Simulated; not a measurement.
MnP: constraining the magnetisation

MnP is taken as a measured crystal structure (space group Pnma), 8 atoms in the cell. Source: COD entry 9008934, which need not be the ambient phase.

```yaml
crystal:
  lattice:
    - [5.26000, 0.00000, 0.00000]
    - [0.00000, 3.17300, 0.00000]
    - [0.00000, 0.00000, 5.91600]
  atoms:
    - { symbol: Mn, position: [0.99500, 0.75000, 0.20000] }
    - { symbol: Mn, position: [0.00500, 0.25000, 0.80000] }
    - { symbol: Mn, position: [0.50500, 0.25000, 0.70000] }
    - { symbol: Mn, position: [0.49500, 0.75000, 0.30000] }
    - { symbol: P, position: [0.81000, 0.75000, 0.57000] }
    - { symbol: P, position: [0.19000, 0.25000, 0.43000] }
    - { symbol: P, position: [0.69000, 0.25000, 0.07000] }
    - { symbol: P, position: [0.31000, 0.75000, 0.93000] }
```

Numbers behind element symbols give the atom's place in this list.

Method: DFT, PBE, PAW, plane waves, scalar-relativistic (development build ahead of 0.2.0).

```
Plane-wave cutoff : 420 eV
k-point mesh      : 4×7×4 (Γ-centred)
Occupations       : Fermi–Dirac smearing, 0.02 eV
Valence electrons : 80
```

Site moments are integrals over atomic spheres and don't add up to the total.

For a metal this mesh leaves errors of several meV/atom.

The total moment of the cell is held fixed (separate Fermi levels for the two spins), shared at the start among the Mn atoms with one sign; no search for lower states follows. F is the free energy per cell, and F(lowest) that of the lowest run, the runs with a free moment included. Each row is one local solution, which need not be the lowest state at that M. The run at M = 0 starts without moments and gives the spin-unpolarised solution; a state with cancelling moments wasn't tried, and may lie lower.

The run at M = 10.00 μB took 11 s on 2 threads of Arm Neoverse V2, on a shared host, peak memory 0.53 GiB.

```
fixed M (μB/cell)  F − F(lowest) (meV/cell)  moments of Mn1 Mn2 Mn3 Mn4 P5 P6 P7 P8 (μB)
             0.00                       546      0.00 0.00 0.00 0.00 0.00 0.00 0.00 0.00
             2.00                       467  0.53 0.53 0.53 0.53 -0.04 -0.04 -0.04 -0.04
             6.00                        22  1.53 1.53 1.53 1.53 -0.08 -0.08 -0.08 -0.08
             8.00                         ?                                            ?
            10.00                      1488  2.39 2.39 2.39 2.39 -0.05 -0.05 -0.05 -0.05
            12.00                         ?                                            ?
            16.00                      7295      3.34 3.34 3.34 3.34 0.16 0.16 0.16 0.16
            18.00                     10854      3.56 3.56 3.56 3.56 0.28 0.28 0.28 0.28
            20.00                     15070      3.75 3.75 3.75 3.75 0.42 0.42 0.42 0.42
```

Q: Fill in the row for M = 8.00 μB.

A: 519 meV; moments Mn1 1.99, Mn2 1.99, Mn3 1.99, Mn4 1.99, P5 -0.08, P6 -0.08, P7 -0.08, P8 -0.08 μB.

Q: Fill in the row for M = 12.00 μB.

A: 2849 meV; moments Mn1 2.75, Mn2 2.75, Mn3 2.75, Mn4 2.75, P5 0.00, P6 0.00, P7 0.00, P8 0.00 μB.

Q: Where do runs with a free total moment end?

A: “parallel moments, free total moment [Mn1 4.50, Mn2 4.50, Mn3 4.50, Mn4 4.50 μB]” ends at 5.70 μB, 0 meV; “parallel moments scaled by 0.1, free total moment [Mn1 0.45, Mn2 0.45, Mn3 0.45, Mn4 0.45 μB]” ends at 5.70 μB, 0 meV. No free run was started from opposed moments.
